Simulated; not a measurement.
# SrNbO3 (Pm-3m): relaxation of cell and atoms with PBEsol

Aim: the relaxation of cell and atoms of SrNbO3 with PBEsol.

Everything below comes from runs of the program. Logs are shortened: lines on timing, memory, paths and dates and some standing lists are left out, and cuts for length are marked.

### Step 1. The structure

Symmetry: Pm-3m, No. 221, cubic system. The conventional cell has a = 4.070 Å, b = 4.070 Å, c = 4.070 Å, α = 90.00°, β = 90.00°, γ = 90.00°. Nb (site symmetry m-3m) has 6 O at 2.03 Å as nearest neighbours. Around Sr (site symmetry m-3m) lie 12 O at 2.88 Å. O (site symmetry 4/mmm) has 2 Nb at 2.03 Å as nearest neighbours.

The cell comes from a database or a generator and needn't be the stable form of this composition.

### Step 2. Relaxation of cell and atoms, PBEsol

Contents of input.yaml:

```yaml
crystal:
  lattice:
    - [4.0696897567, 0.0, 0.0]
    - [0.0, 4.0696897567, 0.0]
    - [0.0, 0.0, 4.0696897567]
  atoms:
    - { symbol: Nb, position: [0.0, 0.0, 0.0] }
    - { symbol: Sr, position: [0.5, 0.5, 0.5] }
    - { symbol: O, position: [0.5, 0.0, 0.0] }
    - { symbol: O, position: [0.0, 0.0, 0.5] }
    - { symbol: O, position: [0.0, 0.5, 0.0] }
hamiltonian:
  xc: pbesol
  pseudopotentials: { kind: paw }
kpoints:
  mp_grid: { grid: [7, 7, 7] }
scf:
  occupations: { method: fermi_dirac, width: 0.05 }
output:
  forces: true
  stress: true
  eigenvalues: true
relax:
  f_tol: 0.01
  max_steps: 40
  cell: { stress_tol: 0.05 }
```

Potentials or basis: built-in PAW.

Run with:

```
$ dft run input.yaml --threads 2 --pin off --max-ram 5632MiB --backend cpu --events-out ev --progress --plain --runs-dir out
```

Output:

```text
Warning: RAYON_NUM_THREADS=2 ignored (pool sized by the plan → 2); use --threads N
Engine: dft, x86_64-unknown-linux-gnu
Pseudopotentials: kind: paw
Pseudopotential: Nb, paw, valence charge 13, recommended cutoff 420 eV (normal), Nb.paw
Pseudopotential: Sr, paw, valence charge 10, recommended cutoff 420 eV (normal), Sr.paw
Pseudopotential: O, paw, valence charge 6, recommended cutoff 420 eV (normal), O.paw
Functional definition: PBEsol
  exchange = pbesol_x
  correlation = pbesol_c
Crystal: 5 atoms, lattice volume = 67.404 Å³
Basis set: ecut = 420 eV, 1357 PW (Γ), exchange–correlation on 60×60×60 points (8 copies of the dense FFT grid, shifted against one another)
Bands: 26, of which v1, the nominal top of the filled ones, is band 21 counted from 1 (20 counted from 0)
Symmetry: 48 space group operations
Space group: Pm-3m (ITA 221), of the structure as read, at distance tolerance 4.1e-5 Å
k-points: 20 of 343
Non-local potential: Nb, projectors of the file, l = 0: 3, l = 1: 2, l = 2: 2, l = 3: 1
Non-local potential: Sr, projectors of the file, l = 0: 3, l = 1: 2, l = 2: 2
Non-local potential: O, projectors of the file, l = 0: 2, l = 1: 2, l = 2: 1
PAW form: soft (Blöchl's): semilocal exchange-correlation on the pseudo side does not see the compensation charge
PAW frozen core: Nb, regenerated for the run's functional, and the local potential with it (the file was generated under x = pbe(κ = 0.804, μ = 0.2195149727645171), c = pbe(β = 0.06672455060314922))
PAW frozen core: Sr, regenerated for the run's functional, and the local potential with it (the file was generated under x = pbe(κ = 0.804, μ = 0.2195149727645171), c = pbe(β = 0.06672455060314922))
PAW frozen core: O, regenerated for the run's functional, and the local potential with it (the file was generated under x = pbe(κ = 0.804, μ = 0.2195149727645171), c = pbe(β = 0.06672455060314922))
PAW one-centre angular grid: Nb, 590 points (default); XC on 64 Gauss nodes
PAW one-centre angular grid: Sr, 110 points (default); XC on 64 Gauss nodes
PAW one-centre angular grid: O, 110 points (default); XC on 64 Gauss nodes
Initial density: superposition of atomic densities (neutral atoms: chi_scale 0, normalization atom), corrected by the library's trained network
Initial wavefunctions: pseudopotential atomic-orbital guess
Functional: x = pbesol(κ = 0.804, μ = 0.12345679012345678), c = pbesol(β = 0.046)
SCF iter   1: F=—  HF=-9677.171524 eV  |F-HF|=—  |Δ(HF+E_count)|=         —  Δρ=1.68e-2  dr2=1.58e-1  ethr=1.77e-3  ⟨swp⟩=6.8  Hψ=2705  notcnv=0
preconditioner: auto → Kerker (q_TF=auto, 2.511 Å⁻¹)  [metal: Δε(μ)=0.093 eV  Ē_g=13.094 eV  σ=0.050 eV  W_gap=0.38  n_scr=18 (ndim 8)  ℏωp=25.2 eV  f_vac=0.003  D(μ)=1.15/eV (n_scr^D=6)]
SCF iter   2: F=—  HF=-9677.133139 eV  |F-HF|=—  |Δ(HF+E_count)|=   3.84e-2  Δρ=2.84e-3  dr2=4.94e-3  ethr=3.85e-4  ⟨swp⟩=2.0  Hψ=964  notcnv=0  defer=9
SCF iter   3: F=—  HF=-9677.132437 eV  |F-HF|=—  |Δ(HF+E_count)|=   7.02e-4  Δρ=1.54e-3  dr2=2.08e-3  ethr=1.21e-5  ⟨swp⟩=2.2  Hψ=706  notcnv=0  defer=9
SCF iter   4: F=—  HF=-9677.132005 eV  |F-HF|=—  |Δ(HF+E_count)|=   4.32e-4  Δρ=4.60e-4  dr2=1.98e-4  ethr=5.08e-6  ⟨swp⟩=2.4  Hψ=775  notcnv=0  defer=9
SCF iter   5: F=—  HF=-9677.131967 eV  |F-HF|=—  |Δ(HF+E_count)|=   3.74e-5  Δρ=9.95e-5  dr2=1.81e-5  ethr=4.83e-7  ⟨swp⟩=2.5  Hψ=721  notcnv=0  defer=9
SCF iter   6: F=—  HF=-9677.132025 eV  |F-HF|=—  |Δ(HF+E_count)|=   5.80e-5  Δρ=3.21e-5  dr2=1.11e-6  ethr=4.41e-8  ⟨swp⟩=2.2  Hψ=770  notcnv=0  defer=9
SCF iter   7: F=-9677.132025 eV  HF=-9677.132025 eV  |F-HF|=1.98e-9  |Δ(HF+E_count)|=   1.19e-7  Δρ=8.17e-6  dr2=3.02e-8  ethr=2.44e-10  ⟨swp⟩=6.8  Hψ=2792  notcnv=0
SCF 1 converged in 7 iterations: F = -9677.132025 eV  dr2 = 3.02e-8
relax step   1: F+E_penalty+E_count = -9677.13202499 eV  Δ(F+E_penalty+E_count) = +0.000e0 eV  max|allowed force component| = 5.164e-29 eV/Å  Δτ_max = 0.0000 Å  P = -6.762 GPa  Ω = 67.404 Å³  (7 SCF iters, dr2 threshold 1.00e-7 eV, accepted)
Crystal: 5 atoms, lattice volume = 64.182 Å³
Basis set: ecut = 420 eV, 1237 PW (Γ), exchange–correlation on 60×60×60 points (8 copies of the dense FFT grid, shifted against one another)
Initial density: handed on by an earlier stage of this run
Initial wavefunctions: those handed on with the density
iter 1 solved again at ethr=2.72e-5 eV; its pass at ethr=3.10e-3 eV (dr2=1.12e-2 eV) is discarded
SCF iter   1: F=—  HF=-9677.195714 eV  |F-HF|=—  |Δ(HF+E_count)|=         —  Δρ=5.49e-3  dr2=1.15e-2  ethr=2.72e-5  ⟨swp⟩=1.1  Hψ=3086  notcnv=0
preconditioner: auto → Kerker (q_TF=auto, 2.532 Å⁻¹)  [metal: Δε(μ)=0.103 eV  Ē_g=13.511 eV  σ=0.050 eV  W_gap=0.42  n_scr=18 (ndim 8)  ℏωp=25.8 eV  f_vac=0.000  D(μ)=1.09/eV (n_scr^D=6)]
SCF iter   2: F=—  HF=-9677.193157 eV  |F-HF|=—  |Δ(HF+E_count)|=   2.56e-3  Δρ=2.04e-3  dr2=1.58e-3  ethr=2.72e-5  ⟨swp⟩=2.0  Hψ=800  notcnv=0
[... 48 lines left out ...]
relax step   6: F+E_penalty+E_count = -9677.18801108 eV  Δ(F+E_penalty+E_count) = -2.879e-4 eV  max|allowed force component| = 4.935e-30 eV/Å  Δτ_max = 0.0000 Å  P = -0.001 GPa  Ω = 64.829 Å³  energy of the carried Pulay correction = +2.443e-4 eV  (4 SCF iters, dr2 threshold 1.03e-7 eV, accepted)
iter 1 solved again at ethr=1.68e-6 eV; its pass at ethr=3.10e-3 eV (dr2=6.87e-4 eV) is discarded
SCF iter   1: F=—  HF=-9677.188341 eV  |F-HF|=—  |Δ(HF+E_count)|=         —  Δρ=1.57e-5  dr2=7.10e-8  ethr=1.68e-6  ⟨swp⟩=3.1  Hψ=3984  notcnv=0
eigensolver tolerance schedule: the retry pair's looser diagonalisation over-reported the residual by 9670.47 of it (diagonalisation noise at an unbounded share of the residual, at the tolerance the schedule requests for it); recorded, not acted on — ethr = c·dr2/N_el stays at c = 1.0e-1
preconditioner: auto → Kerker (q_TF=auto, 2.528 Å⁻¹)  [metal: Δε(μ)=0.100 eV  Ē_g=13.433 eV  σ=0.050 eV  W_gap=0.41  n_scr=18 (ndim 8)  ℏωp=25.7 eV  f_vac=0.002  D(μ)=1.11/eV (n_scr^D=6)]
SCF iter   2: F=—  HF=-9677.187856 eV  |F-HF|=—  |Δ(HF+E_count)|=   4.86e-4  Δρ=9.37e-6  dr2=3.55e-8  ethr=1.73e-10  ⟨swp⟩=4.4  Hψ=1522  notcnv=0
SCF iter   3: F=—  HF=-9677.187855 eV  |F-HF|=—  |Δ(HF+E_count)|=   3.11e-9  Δρ=4.92e-6  dr2=9.79e-9  ethr=8.67e-11  ⟨swp⟩=2.1  Hψ=658  notcnv=0
SCF iter   4: F=—  HF=-9677.187855 eV  |F-HF|=—  |Δ(HF+E_count)|=   2.03e-9  Δρ=1.45e-6  dr2=1.40e-9  ethr=2.39e-11  ⟨swp⟩=2.2  Hψ=747  notcnv=0
SCF iter   5: F=—  HF=-9677.187855 eV  |F-HF|=—  |Δ(HF+E_count)|=  9.09e-11  Δρ=1.53e-6  dr2=4.95e-10  ethr=3.42e-12  ⟨swp⟩=2.0  Hψ=757  notcnv=0
SCF iter   6: F=—  HF=-9677.187855 eV  |F-HF|=—  |Δ(HF+E_count)|=  1.42e-10  Δρ=5.47e-7  dr2=7.31e-11  ethr=1.21e-12  ⟨swp⟩=2.1  Hψ=653  notcnv=0
SCF iter   7: F=-9677.187855 eV  HF=-9677.187855 eV  |F-HF|=1.82e-12  |Δ(HF+E_count)|=  1.27e-11  Δρ=1.94e-7  dr2=1.02e-11  ethr=1.00e-12  ⟨swp⟩=4.1  Hψ=1655  notcnv=0
SCF 7 converged in 7 iterations: F = -9677.187855 eV  dr2 = 1.02e-11
relax step   7: F+E_penalty+E_count = -9677.18785550 eV  Δ(F+E_penalty+E_count) = +1.556e-4 eV  max|allowed force component| = 3.616e-30 eV/Å  Δτ_max = 0.0000 Å  P = -0.004 GPa  Ω = 64.829 Å³  stress off target by 4.32e-3 GPa  SCF on the basis re-selected at this cell (its energy is not comparable with the rows above)  (7 SCF iters)
basis re-selected at this cell: Δ(F+E_penalty+E_count) = +1.556e-4 eV, ΔP = -0.004 GPa vs the last step (what re-selecting the basis moved, of the pressure what is left beyond the Pulay correction that the steps carried, after the strain that the cell walked since its last selection, with what the two solves' SCF thresholds leave and, on support functions, any second-order correction that the steps lacked; it is no measure of the basis error at this ecutwfc). This SCF's stress stands 4.32e-3 GPa from its target on what of the cell is left free (relax.cell.stress_tol is 5.00e-2 GPa) and its largest allowed force component is 3.62e-30 eV/Å (relax.f_tol is 1.00e-2 eV/Å): within both
SCF converged after 7 iterations
Free energy (F): -9677.187855 eV
Harris-Foulkes:  -9677.187855 eV  (|F-HF|=1.82e-12)
Internal energy: -9677.179286 eV  (E = F + TS)
E sigma→0 (E₀):  -9677.183571 eV
Entropy (-TS):   -0.008570 eV (-1.714 meV/atom)
Fermi energy:    13.540716 eV
--- Per-component energies (eV) ---
  E_band       = -159.992439
  E_kinetic    = 1168.045320
  E_local      = -2427.361860  (includes V_loc(G=0)·N_el)
  E_nonlocal   = 466.048284
  E_hartree    = 773.616421
  E_xc         = -567.154999
  E_vxc        = -657.800382  (∫ρ·V_xc dr)
  E_paw        = -6118.196797  (= ΣΔE_a)
  E_vpaw       = -256.163848  (= ΣTr[D̂ρ^β])
  E_aug_tail   = 0.007211  (compensation charges beyond the density's cutoff)
  E_ewald      = -2972.611786
  E_core_change = 0.428920  (= ΣΔE_core)
  E_smearing   = -0.008570  (= −TS)
  E_closure    = -0.000000  (closes the sum)
  Σ components = -9677.187855   (vs F -9677.187855, Δ=0.00e0)
--- Forces (eV/Å), atoms counted from 1 ---
  atom   1  Nb     0.00000000     0.00000000     0.00000000
  atom   2  Sr     0.00000000     0.00000000    -0.00000000
  atom   3  O      0.00000000    -0.00000000     0.00000000
  atom   4  O      0.00000000    -0.00000000     0.00000000
  atom   5  O      0.00000000    -0.00000000     0.00000000
  max |Σ_I F_I| component: 5.32e-30 eV/Å
--- Stress (GPa, compression-positive) ---
       -0.004324       0.000000      -0.000000
        0.000000      -0.004324       0.000000
       -0.000000       0.000000      -0.004324
  P = ⅓ Tr σ = -0.0043 GPa (-0.043 kbar)
--- Band table (eV; the first three rows and the last of 20) ---
  k-point 0: bands = ["-42.8835", "-22.6945", "-19.1469", "-19.1469", "-19.1469", "-6.9661", "-6.4250", "-6.4250", "-4.6966", "-4.6966", "-4.6966", "7.8420", "7.8420", "7.8420", "8.8436", "8.8436", "8.8436", "9.5735", "9.5735", "9.5735", "12.3870", "12.3870", "12.3870", "15.2710", "15.2710", "15.2832"]
  k-point 1: bands = ["-42.8831", "-22.6924", "-19.1779", "-19.1457", "-19.1457", "-6.9754", "-6.4192", "-6.3201", "-4.6915", "-4.6915", "-4.5964", "7.5132", "7.7923", "7.7923", "8.5838", "8.5838", "8.6918", "8.9211", "9.4950", "9.4950", "12.4391", "12.9360", "12.9360", "15.5538", "15.5956", "15.7402"]
  k-point 2: bands = ["-42.8821", "-22.6878", "-19.2460", "-19.1431", "-19.1431", "-7.0925", "-6.4063", "-5.9333", "-4.6798", "-4.6798", "-4.3966", "6.5369", "7.6768", "7.6768", "8.0586", "8.1073", "8.1073", "8.3844", "9.4090", "9.4090", "12.5634", "14.0513", "14.0513", "16.2401", "16.3241", "16.7197"]
  k-point 19: bands = ["-42.8768", "-22.6548", "-19.2944", "-19.2940", "-19.2940", "-5.6796", "-5.5540", "-5.5540", "-4.8546", "-4.8546", "-4.7394", "5.5286", "5.5286", "5.9763", "6.1228", "6.2081", "6.2081", "9.8333", "9.8333", "9.9089", "15.9812", "16.1224", "16.1224", "16.9045", "16.9045", "17.0557"]
--- Relaxed structure (5 steps of the walk, 5 accepted, 2 SCFs on fresh bases) ---
  F+E_penalty+E_count = -9677.18785550 eV   max|allowed force component| = 3.616e-30 eV/Å   (the final SCF, on the basis selected at the relaxed cell)
  cell:  # Å, volume = 64.8292 Å³
    - [4.017200381334995, 1.007100866752492e-33, 1.4043239177823594e-34]
    - [1.007100866752492e-33, 4.017200381334995, 0.0]
    - [1.4043239177823594e-34, 0.0, 4.017200381334995]
  atoms:
    - { symbol: Nb, position: [-4.637727832676727e-34, 9.14925898962249e-35, -8.202783921735194e-35] }
    - { symbol: Sr, position: [0.5, 0.5, 0.5] }
    - { symbol: O, position: [0.5, -4.921670353042239e-34, -3.1549168929861155e-36] }
    - { symbol: O, position: [-2.208441825090136e-35, 1.2619667571842953e-35, 0.5] }
    - { symbol: O, position: [-1.1673192504013768e-34, 0.5, -5.047867028762353e-35] }
```

Wall time 14 s (2 threads of Intel Xeon at 2.70GHz, shared host); peak memory 0.39 GiB.

What came out:

```
Free energy                            : -9677.1879 eV
Relaxed volume                         : 12.97 Å³/atom
Relaxed cell                           : a = 4.017 Å, b = 4.017 Å, c = 4.017 Å, α = 90.00°, β = 90.00°, γ = 90.00°
Space group after relaxing (to 0.05 Å) : Pm-3m (No. 221)
Energy gained by relaxing              : 11.2 meV/atom
Ionic steps                            : 7
Pressure after relaxing                : 0.0 GPa
Band gap on the k mesh                 : none (metal or under the smearing width)
```

Step by step:
```csv
step,energy change (eV),largest force (eV/Å),volume (Å³)
1,0.0000,0.0000,67.40
2,-0.0609,0.0000,64.18
3,-0.0631,0.0000,64.94
4,-0.0632,0.0000,64.90
5,-0.0557,0.0000,64.90
6,-0.0560,0.0000,64.83
7,-0.0558,0.0000,64.83
```

Final structure:
```cif
data_structure
_symmetry_space_group_name_H-M 'P 1'
_symmetry_Int_Tables_number 1
_cell_length_a 4.0172
_cell_length_b 4.0172
_cell_length_c 4.0172
_cell_angle_alpha 90.000
_cell_angle_beta 90.000
_cell_angle_gamma 90.000
_cell_volume 64.83
loop_
_atom_site_label
_atom_site_type_symbol
_atom_site_fract_x
_atom_site_fract_y
_atom_site_fract_z
_atom_site_occupancy
Nb1 Nb 0.00000 0.00000 0.00000 1
Sr1 Sr 0.50000 0.50000 0.50000 1
O1 O 0.50000 0.00000 0.00000 1
O2 O 0.00000 0.00000 0.50000 1
O3 O 0.00000 0.50000 0.00000 1
```

Levels at points of the mesh, in eV from the Fermi level:
| k point | band 17 | band 18 | band 19 | band 20 | band 21 | band 22 | band 23 | band 24 |
| --- | --- | --- | --- | --- | --- | --- | --- | --- |
| (0.00, 0.00, 0.00) | -4.70 | -3.97 | -3.97 | -3.97 | -1.15 | -1.15 | -1.15 | 1.73 |

Caveat: the plane-wave basis is chosen anew once the cell has moved, so the energies of steps on either side of that aren't comparable; the pressure holds a Pulay correction of +0.6 GPa for the finite cutoff; an odd number of electrons without spin polarisation forces a metal; a magnetic or distorted state may lie lower; the PAW data sets come from PBE, with cores solved anew for the run's functional, which leaves a small shift of forces and pressure.
